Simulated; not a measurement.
The system is SiO2.

```
Si O
1.0
     4.91497    0.00000    0.00000
    -2.45748    4.25649    0.00000
     0.00000    0.00000    5.43130
Si O
3 6
Direct
  0.46891 0.00000 0.33333
  0.00000 0.46891 0.66667
  0.53109 0.53109 0.00000
  0.85583 0.58661 0.88178
  0.73078 0.14417 0.54844
  0.41339 0.26922 0.21511
  0.14417 0.73078 0.45156
  0.58661 0.85583 0.11822
  0.26922 0.41339 0.78489
```

The cell comes from a database or a generator and needn't be the stable form of this composition.

Base run:

* Program: an electronic-structure code
* Functional: LDA
* Potentials or basis: all-electron LAPW, scalar-relativistic
* Cutoff: 511 eV (chosen from the basis error)
* Basis error allowed: 0.002 eV/atom
* k mesh: 6 × 6 × 5
* Occupations: fermi-dirac, width 0.05 eV
* Spin: no spin polarisation

Its results: band gap on the k mesh 5.71 eV, indirect (least direct gap 6.03 eV); pressure -1.9 GPa; largest force 0.049 eV/Å.

Task: The run is repeated on the same cell with these changes: functional from LDA to PBE. What comes out?

Result: Band gap on the k mesh 5.96 eV, indirect (least direct gap 6.26 eV); pressure 5.5 GPa; largest force 0.285 eV/Å.

PBE binds less tightly than LDA, so the same cell stands under more pressure.

Wall time of the runs with 9 atoms in the input: LDA band structure, 38 s; PBE band structure, 38 s. They ran on 8 threads of AMD EPYC 7R13 (Zen 3). This isn't a like-for-like benchmark. The hosts were shared, so the times are rough. The program was a development build.
